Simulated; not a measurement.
## VPO5: field gradients at two levels of theory

Cell: a Materials Project structure (computed, not necessarily an observed phase).

```
V P O
1.0
     3.31826   -4.04541    0.00000
     3.31826    4.04541    0.00000
    -2.99367    0.00000    6.32207
V P O
2 2 10
Cartesian
  -1.4968 0.0000 3.1610
  0.0000 0.0000 0.0000
  1.0730 -1.3936 4.7416
  2.5698 1.3936 1.5805
  0.1232 -2.2770 5.5903
  2.0228 -2.2770 3.8928
  3.5196 2.2770 0.7317
  1.6200 2.2770 2.4293
  0.2492 -0.4892 3.8008
  1.8968 -0.4892 5.6823
  3.3937 0.4892 2.5213
  1.7460 0.4892 0.6397
  1.0730 3.5333 4.7416
  2.5698 -3.5333 1.5805
```

Atoms are numbered from 1 in the order listed; like atoms form one site, named after its first atom.

First run. Method: Kohn–Sham DFT, PBE, plane waves and PAW, scalar-relativistic, 420 eV cutoff, Γ-centred 5×5×4 k-points, Fermi–Dirac smearing 0.02 eV.

```tsv
site	atom	V_zz (10²¹ V/m²)	η
V	1	-8.22	0.36
P	3	0.58	0.60
O5	5	9.12	0.26
O9	9	10.03	0.13
O13	13	0.89	0.29
```

Second run. The same atoms and settings, except that the functional is r2SCAN and the cutoff is 500 eV.

(1) Given the first result, estimate the second.

Answers

(1) 

```tsv
site	atom	V_zz	η	change of V_zz
V	1	-8.16	0.33	+0.06
P	3	0.62	0.56	+0.04
O5	5	9.39	0.28	+0.27
O9	9	10.29	0.13	+0.26
O13	13	1.21	0.24	+0.32
```

The largest change of V_zz is on O13, from 0.89 to 1.21. In per cent, |V_zz| changes by -1 on V, +6 on P, +3 to +37 on O (all sites that start above 0.5).

The largest force is 0.4 eV/Å, so the atoms aren't at the calculated equilibrium and relaxing them would move these values.
For the second run: At this cell the r2SCAN pressure is -8 GPa, so with r2SCAN the cell would shrink if it were relaxed. The entry's cell may itself be off.

Of two timed runs behind this (inputs of 14 atoms), the shorter took 17 s of wall time and the longer 31 s, on one thread of Intel Xeon 6975P-C (Granite Rapids). Launch command: `dft run input.yaml --threads 1 --pin off --max-ram 2560MiB --backend cpu --events-out ev --progress --plain --runs-dir out`. The hosts were shared, so the times are rough. The program was a development build.
